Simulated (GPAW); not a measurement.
# PtSe2 (Sudovikovite) (P-3m1) in GPAW: further runs

The runs below take PtSe2 (Sudovikovite) through single point, relaxation of cell and atoms, with LDA, PBE.

Program: GPAW 26.7.0. These are calculated values, not measurements. Logs are shortened: lines on timing, memory, paths and dates and some standing lists are left out, and cuts for length are marked. The log counts tension as positive stress, the text compression.

## (1) Starting point

Symmetry: P-3m1, No. 164, trigonal system. Conventional cell: a = 3.724 Å, b = 3.724 Å, c = 5.062 Å, α = 90.00°, β = 90.00°, γ = 120.00°. Pt (site symmetry -3m) is surrounded by 6 Se at 2.49 Å. Around Se (site symmetry 3m) lie 3 Pt at 2.49 Å.

## (2) Single point, LDA

Contents of run.py:

```python
from ase.dft.bandgap import bandgap
from ase.io import read, write
from ase.units import GPa
from gpaw import GPAW, PW

atoms = read('POSCAR')

calc = GPAW(mode=PW(450),
            xc='LDA',
            kpts={'size': (7, 7, 4), 'gamma': True},
            occupations={'name': 'fermi-dirac', 'width': 0.05},
            nbands=26,
            maxiter=120,
            txt='gpaw.txt')
atoms.calc = calc
energy = atoms.get_potential_energy()
forces = atoms.get_forces()
stress = atoms.get_stress()
calc.write('gs.gpw')
write('result.traj', atoms)
print(f'Energy: {energy:.6f} eV')
print('Forces (eV/A):')
print(forces.round(4))
print('Stress (GPa):', (stress / GPa).round(3))
print('Fermi level:', round(calc.get_fermi_level(), 4), 'eV')
print(f'Gap: {bandgap(calc)[0]:.4f} eV, direct: {bandgap(calc, direct=True)[0]:.4f} eV')
```

Contents of POSCAR:

```
PtSe2
1.0
    3.7240000000      0.0000000000      0.0000000000
   -1.8620000000      3.2250786037      0.0000000000
    0.0000000000      0.0000000000      5.0620000000
Pt Se
1 2
Direct
    0.0000000000      0.0000000000      0.0000000000
    0.6666666667      0.3333333333      0.7500000000
    0.3333333333      0.6666666667      0.2500000000
```

Potentials or basis: the program's PAW data sets (release 1.2.1) made for this functional, pw.

Launch:

```
> OMP_NUM_THREADS=1 python run.py
```

gpaw.txt:

```text
__  _  _
 | _ |_)|_||  |
 |__||  | ||/\| - 26.7.0

Input parameters:
  mode=PW(ecut=450.00000000000006),
  kpts=MonkhorstPack(size=(7, 7, 4), gamma=True),
  maxiter=120,
  nbands=26,
  occupations=Occupations(name='fermi-dirac', width=0.05),
  xc=XC(name='LDA')

Diagonalizing LCAO Hamiltonian
Converting LCAO to pw mode

            Se

        Se

       Pt

Atoms  # Å, Bohr magnetons
|   | symbol |         x |        y |        z |    initial magnetic moments |
|---|--------|-----------|----------|----------|-----------------------------|
| 0 |     Pt |  0.000000 | 0.000000 | 0.000000 | ( 0.0000,  0.0000,  0.0000) |
| 1 |     Se |  1.862000 | 1.075026 | 3.796500 | ( 0.0000,  0.0000,  0.0000) |
| 2 |     Se | -0.000000 | 2.150052 | 1.265500 | ( 0.0000,  0.0000,  0.0000) |

Unit cell  # Å
| periodic |         x |        y |        z |  lengths |     angles |
|----------|-----------|----------|----------|----------|------------|
|      yes |  3.724000 | 0.000000 | 0.000000 | 3.724000 |  90.000000 |
|      yes | -1.862000 | 3.225079 | 0.000000 | 3.724000 |  90.000000 |
|      yes |  0.000000 | 0.000000 | 5.062000 | 5.062000 | 120.000000 |

Number of symmetries: 12
Symmetry operations  # r_c * U_cc + t_c -> r_c
|    | kind |            matrix            |
|----|------|------------------------------|
|  0 |  σ   |  1, 1, 0,  0,-1, 0,  0, 0, 1 |
|  1 |  S6  |  1, 1, 0, -1, 0, 0,  0, 0,-1 |
|  2 |  E   |  1, 0, 0,  0, 1, 0,  0, 0, 1 |
|  3 |  C2  |  1, 0, 0, -1,-1, 0,  0, 0,-1 |
|  4 |  C2  |  0, 1, 0,  1, 0, 0,  0, 0,-1 |
|  5 |  C3  |  0, 1, 0, -1,-1, 0,  0, 0, 1 |
|  6 |  S6  |  0,-1, 0,  1, 1, 0,  0, 0,-1 |
|  7 |  σ   |  0,-1, 0, -1, 0, 0,  0, 0, 1 |
|  8 |  σ   | -1, 0, 0,  1, 1, 0,  0, 0, 1 |
|  9 |  i   | -1, 0, 0,  0,-1, 0,  0, 0,-1 |
| 10 |  C3  | -1,-1, 0,  1, 0, 0,  0, 0, 1 |
| 11 |  C2  | -1,-1, 0,  0, 1, 0,  0, 0,-1 |

BZ-sampling:
  Number of BZ points: 196
  Number of IBZ points: 28

  Monkhorst-Pack size: [7, 7, 4]
  Monkhorst-Pack shift: [0.0, 0.0, 0.125]

K-points  # in reciprocal-cell coordinates
|     |                                coordinates |     weight |
|-----|--------------------------------------------|------------|
|   0 | (  0.00000000,   0.00000000,   0.00000000) | 0.00510204 |
|   1 | (  0.00000000,   0.00000000,   0.25000000) | 0.01020408 |
|   2 | (  0.00000000,   0.00000000,   0.50000000) | 0.00510204 |
|   3 | (  0.14285714,   0.00000000,  -0.25000000) | 0.03061224 |
|   4 | (  0.14285714,   0.00000000,   0.00000000) | 0.03061224 |
|   5 | (  0.14285714,   0.00000000,   0.25000000) | 0.03061224 |
|   6 | (  0.14285714,   0.00000000,   0.50000000) | 0.03061224 |
|   7 | (  0.28571429,  -0.14285714,   0.00000000) | 0.03061224 |
|   8 | (  0.28571429,  -0.14285714,   0.25000000) | 0.06122449 |
|   9 | (  0.28571429,  -0.14285714,   0.50000000) | 0.03061224 |
| ... |                                            |            |
|  27 | (  0.42857143,   0.42857143,   0.50000000) | 0.03061224 |

Plane wave coefficients: 1338
Cutoff: 450.00000000000006 eV

Spin-components: 1 (collinear spins)
Bands:           26
Projectors:      16
Spin-degeneracy: 2
Datatype:        complex128

Parallelization:
  kpt:    1
  domain: 1
  band:   1

Density:
  Valence electrons: 28.0
  Components: 1
  Grid points: [20 20 25]
  Charge: 0.0  # |e|

Potential:
  Grid points: [20 20 25]

species:
  Pt:
    name:    Platinum
    Z:       78.0
    valence: 16
    core:    62
    charge:  0.0  # [|e|]
    compensation charges:
      type: gauss
      rc: 0.41  # [Å]
      lmax: 2
    cutoffs:
      filter: 2.26  # [Å]
      core: 2.26  # [Å]
    projectors
    | kind |    occ | energy [eV] | rcut [Å] |
    |------|--------|-------------|----------|
    |   6s |  1.000 |      -5.930 |    1.307 |
    |   5p |  6.000 |     -56.318 |    1.371 |
    |   6p |  0.000 |      -0.962 |    1.371 |
    |   5d |  9.000 |      -6.387 |    1.307 |
    |    s |        |      21.281 |    1.307 |
    |    d |        |      20.825 |    1.307 |

    Using partial waves for Pt as LCAO basis

  Se:
    name:    Selenium
    Z:       34.0
    valence: 6
    core:    28
    charge:  0.0  # [|e|]
    compensation charges:
      type: gauss
      rc: 0.27  # [Å]
      lmax: 2
    cutoffs:
      filter: 1.77  # [Å]
      core: 2.67  # [Å]
    projectors
    | kind |    occ | energy [eV] | rcut [Å] |
    |------|--------|-------------|----------|
    |   4s |  2.000 |     -17.472 |    0.847 |
    |   4p |  4.000 |      -6.656 |    1.005 |
    |    s |        |       9.739 |    0.847 |
    |    p |        |      20.555 |    1.005 |
    |    d |        |       0.000 |    0.847 |

    Using partial waves for Se as LCAO basis

Reference energy: -632131.096150  # eV

eigensolver:
  PPCG
  Converge bands: occupied
  niter=2

density mixing:
  MSR1-Mixer
  Pratt-step length: 0.05
  Maximum mixing coefficient: 0.75
  Old densities: 10
  SVD Regularization: 0.005
  Good broyden scale: 1.0
  Trust region scale: 1.0
  Backstep threshold: 4.0
  History deletion threshold: 6.0
  Fourier metric: weight=20.0, sigma=0.015

occupation numbers:
  Fermi-Dirac:
    width: 0.0500  # eV

poisson solver:
  ecut: 3600.0000000000005  # eV

xc functional:
  name: None

convergence criteria:
- Maximum [total energy] change in last 3 cyles: 0.0005 eV / valence electron
- Maximum integral of absolute [dens]ity change: 0.0001 electrons / valence electron
- Maximum integral of absolute [eigenst]ate change: 4e-08 eV^2 / valence electron
maximum number of iterations: 120

SCF iterations
|iter     | |      energy | eigst |  dens |
|---------|-|-------------|-------|-------|
|iter:   1| |  -18.423101 | +0.12 |       |
|iter:   2| |  -18.081174 | -2.09 | -1.13 |
|iter:   3| |  -17.493238 | -1.90 | -1.20 |
|iter:   4| |  -17.444911 | -3.42 | -1.60 |
|iter:   5| |  -17.424020 | -3.62 | -1.88 |
|iter:   6| |  -17.423288 | -4.81 | -2.64 |
|iter:   7| |  -17.423247c| -5.47 | -3.16 |
|iter:   8| |  -17.423251c| -6.81 | -3.92 |
|iter:   9| |  -17.423251c| -8.10c| -4.61c|

Converged in 9 steps
Energy contributions relative to reference atoms: (reference = -632131.096150)

Energy contributions:
  Kinetic:           7.504535
  Coulomb:          -8.657500
  Zero:             -0.620869
  External:          0.000000
  Xc:              -15.646056
  Entropy:          -0.006723
  Spinorbit:         0.000000
  ----------------------------
  Free energy:     -17.426613
  Extrapolated:    -17.423251

dipole moment: (-6.435709, -11.146976, -17.496005)  # |e|*Ang

Fermi level: 7.935
Eigenvalues  # (at kpt = [0.000, 0.000, 0.000])
| band index |      eig [eV] | occ [0-2] |
|------------|---------------|-----------|
|          0 |       -45.835 |     2.000 |
|        ... |               |           |
|          5 |         0.858 |     2.000 |
|          6 |         1.571 |     2.000 |
|          7 |         1.571 |     2.000 |
|          8 |         4.035 |     2.000 |
|          9 |         4.035 |     2.000 |
|         10 |         5.484 |     2.000 |
[... 8 lines left out ...]
|         19 |        15.332 |     0.000 |
|         20 |        19.805 |     0.000 |
|        ... |               |           |
|         25 |        20.585 |     0.000 |

No gap
No difference between direct/indirect transitions

Forces  # eV/Ang
|        x |        y |        z |
|----------|----------|----------|
|  0.00000 |  0.00000 |  0.00000 |  # Pt   0
| -0.00000 |  0.00000 | -0.18455 |  # Se   1
|  0.00000 | -0.00000 |  0.18455 |  # Se   2

Stress tensor  # eV/Ang^3
|         x |         y |        z |
|-----------|-----------|----------|
|  0.004142 | -0.000000 | 0.000000 |
| -0.000000 |  0.004142 | 0.000000 |
|  0.000000 |  0.000000 | 0.010695 |

# Writing to gs.gpw (mode='')
```

Wall time 13 s (1 thread of Arm Neoverse V2, shared host); peak memory 0.16 GiB.

What came out:

* Free energy: -17.4266 eV
* Pressure: -1.0 GPa
* Largest force: 0.185 eV/Å
* Band gap on the k mesh: none (metal or under the smearing width)

Forces in eV/Å, atoms in the order of the input:
```
Pt   0.000  0.000  0.000
Se   0.000  0.000 -0.185
Se   0.000  0.000  0.185
```

Levels at points of the mesh, in eV from the Fermi level:
```csv
k point,band 12,band 13,band 14,band 15,band 16,band 17
"(0.00, 0.00, 0.00)",-0.95,-0.95,0.51,1.55,1.55,3.63
"(0.00, 0.00, 0.50)",-1.59,-1.38,-1.38,2.39,2.39,4.85
```

Caveat: the cutoff is short for stress and forces, so pressures can be off by a GPa or more. Spin-orbit coupling is left out, which matters for the levels of Pt.

## (3) Relaxation of cell and atoms, PBE

Contents of run.py:

```python
from ase.filters import FrechetCellFilter
from ase.io import read, write
from ase.optimize import BFGS
from gpaw import GPAW, PW

atoms = read('PtSe2.xyz')

calc = GPAW(mode=PW(600),
            xc='PBE',
            kpts={'size': (6, 6, 4), 'gamma': True},
            occupations={'name': 'fermi-dirac', 'width': 0.05},
            nbands=26,
            convergence={'density': 1e-05, 'forces': 0.0001},
            maxiter=150,
            txt='gpaw.txt')
atoms.calc = calc
opt = BFGS(FrechetCellFilter(atoms), trajectory='relax.traj', logfile='-')
done = opt.run(fmax=0.02, steps=60)
calc.write('gs.gpw')
write('result.traj', atoms)
print('Converged:', done)
print('Cell:', atoms.cell.cellpar().round(4))
print('Volume:', round(atoms.get_volume(), 4))
print(atoms.get_scaled_positions().round(5))
```

Contents of PtSe2.xyz:

```xyz
3
Lattice="3.7240000000 0.0000000000 0.0000000000 -1.8620000000 3.2250786037 0.0000000000 0.0000000000 0.0000000000 5.0620000000" Properties=species:S:1:pos:R:3 pbc="T T T"
Pt     0.0000000000      0.0000000000      0.0000000000
Se     1.8620000002      1.0750262011      3.7965000000
Se    -0.0000000002      2.1500524026      1.2655000000
```

Potentials or basis: GPAW PAW data sets (gpaw-data 1.2.1), pw.

Launch:

```
> OMP_NUM_THREADS=1 python run.py
```

It took 3.1 min on 1 thread of AMD EPYC 9R45 (Zen 5), shared host; peak memory 0.31 GiB.

It converged, with:

```yaml
Free_energy: -14.5832 eV
Relaxed_volume: 26.00 Å³/atom
Relaxed_cell: a = 3.753 Å, b = 3.753 Å, c = 6.394 Å, α = 90.00°, β = 90.00°, γ = 120.00°
Space_group_after_relaxing_to_0.05_Å: P-3m1 (No. 164)
Energy_gained_by_relaxing: 37.7 meV/atom
Ionic_steps: 17
Pressure_after_relaxing: 0.1 GPa
Largest_force_after_relaxing: 0.010 eV/Å
Band_gap_on_the_k_mesh: 1.13 eV, indirect (least direct gap 1.40 eV)
```

Forces in eV/Å, atoms in the order of the input:
```
Pt   0.000  0.000  0.000
Se   0.000  0.000 -0.010
Se   0.000  0.000  0.010
```

The path:
```
step  energy change (eV)  largest force (eV/Å)  pressure (GPa)  volume (Å³)
   1              0.0000                0.6119            7.40        60.80
   2             -0.0402                0.3451            4.92        61.61
   3             -0.0723                0.0994            0.77        63.24
   4             -0.0733                0.1298            0.38        63.46
   5             -0.0749                0.1465           -0.09        63.84
   6             -0.0769                0.1212           -0.38        64.30
   7             -0.0786                0.0554           -0.30        64.61
   8             -0.0794                0.0024           -0.04        64.67
   9             -0.0800                0.0284            0.18        64.67
  10             -0.0811                0.0664            0.50        64.72
  11             -0.0836                0.1144            0.92        65.00
  12             -0.0880                0.1599            1.32        65.81
  13             -0.0946                0.1356            1.33        67.25
  14             -0.1050                0.1210            1.27        71.09
  15             -0.1099                0.0502            0.72        73.79
  16             -0.1126                0.0041            0.16        76.36
  17             -0.1131                0.0095            0.06        78.01
```

Final structure:
```
CELL_PARAMETERS angstrom
3.75327 0.00000 0.00000
-1.87663 3.25043 0.00000
0.00000 0.00000 6.39442
ATOMIC_POSITIONS crystal
Pt 0.00000 0.00000 0.00000
Se 0.66667 0.33333 0.79581
Se 0.33333 0.66667 0.20419
```

Levels at points of the mesh, in eV from the valence-band top:
| k point | band 12 | band 13 | band 14 | band 15 | band 16 | band 17 |
| --- | --- | --- | --- | --- | --- | --- |
| (0.00, 0.00, 0.00) | -0.30 | -0.30 | -0.18 | 2.56 | 2.56 | 4.20 |
| (0.00, 0.00, 0.50) | -1.30 | -0.34 | -0.34 | 2.65 | 2.65 | 5.26 |
| (0.50, 0.50, 0.00) | -2.18 | -2.14 | -1.92 | 1.87 | 2.47 | 4.70 |
| (0.50, 0.50, 0.50) | -2.25 | -2.07 | -1.37 | 2.10 | 2.28 | 4.42 |

Caveat: the real-space grid changes only in steps as the cell moves; the volume moved by over 15 % at a fixed basis, so the end points are rough; spin-orbit coupling is left out, which moves the levels of the heavy elements; this functional lacks dispersion, which binds the layers, so the pressure and a relaxed spacing across them are unreliable, and here the layers came unbound.

## (4) Relaxation of cell and atoms, PBE, target pressure 2 GPa, at which the enthalpy is minimised

run.py, as its differences from that of step 3:

```diff
@@ -3,2 +3,3 @@
 from ase.optimize import BFGS
+from ase.units import GPa
 from gpaw import GPAW, PW
@@ -16,3 +17,3 @@
 atoms.calc = calc
-opt = BFGS(FrechetCellFilter(atoms), trajectory='relax.traj', logfile='-')
+opt = BFGS(FrechetCellFilter(atoms, scalar_pressure=2 * GPa), trajectory='relax.traj', logfile='-')
 done = opt.run(fmax=0.02, steps=60)
```

PtSe2.xyz is that of step 3.

Launch:

```
> OMP_NUM_THREADS=1 python run.py
```

It took 2.3 min on 1 thread of AMD EPYC 9R45 (Zen 5), shared host; peak memory 0.3 GiB.

The run converged. Its results:

```yaml
Free_energy: -14.5315 eV
Relaxed_volume: 20.54 Å³/atom
Relaxed_cell: a = 3.779 Å, b = 3.779 Å, c = 4.982 Å, α = 90.00°, β = 90.00°, γ = 120.00°
Space_group_after_relaxing_to_0.05_Å: P-3m1 (No. 164)
Energy_change_on_relaxing_the_enthalpy_is_what_falls: -19.2 meV/atom
Ionic_steps: 14
Pressure_after_relaxing: 2.0 GPa
Band_gap_on_the_k_mesh: none (metal or under the smearing width)
```

Forces on the atoms (eV/Å):
```
Pt   0.000  0.000  0.000
Se   0.000  0.000 -0.002
Se   0.000  0.000  0.002
```

Step by step:
| step | energy change (eV) | largest force (eV/Å) | pressure (GPa) | volume (Å³) |
| --- | --- | --- | --- | --- |
| 1 | 0.0000 | 0.6119 | 7.40 | 60.80 |
| 2 | -0.0330 | 0.3889 | 5.41 | 61.39 |
| 3 | -0.0652 | 0.0205 | 2.16 | 62.47 |
| 4 | -0.0662 | 0.0012 | 1.95 | 62.54 |
| 5 | -0.0669 | 0.0132 | 1.79 | 62.58 |
| 6 | -0.0678 | 0.0227 | 1.56 | 62.61 |
| 7 | -0.0677 | 0.0119 | 1.45 | 62.56 |
| 8 | -0.0663 | 0.0189 | 1.55 | 62.42 |
| 9 | -0.0647 | 0.0463 | 1.75 | 62.27 |
| 10 | -0.0631 | 0.0617 | 1.94 | 62.12 |
| 11 | -0.0608 | 0.0675 | 2.13 | 61.92 |
| 12 | -0.0583 | 0.0519 | 2.25 | 61.68 |
| 13 | -0.0573 | 0.0209 | 2.17 | 61.58 |
| 14 | -0.0577 | 0.0022 | 2.04 | 61.61 |

Final structure:
```xyz
3
Lattice="3.7787 0.0000 0.0000 -1.8893 3.2724 0.0000 0.0000 0.0000 4.9824" Properties=species:S:1:pos:R:3 pbc="T T T"
Pt    0.0000    0.0000    0.0000
Se    1.8893    1.0908    3.6932
Se    0.0000    2.1816    1.2892
```

Levels at points of the mesh, in eV from the Fermi level:
```tsv
k point	band 12	band 13	band 14	band 15	band 16	band 17
(0.00, 0.00, 0.00)	-0.99	-0.99	0.60	1.21	1.21	3.56
(0.00, 0.00, 0.50)	-1.68	-1.54	-1.54	2.21	2.21	4.94
(0.50, 0.50, 0.00)	-3.27	-3.20	-2.84	0.55	2.32	4.88
(0.50, 0.50, 0.50)	-3.02	-2.60	-1.19	0.77	1.41	4.69
```

Caveat: the real-space grid changes only in steps as the cell moves. Zero-point motion and thermal expansion aren't in these numbers.

(Part 1 of 2 ends here.)
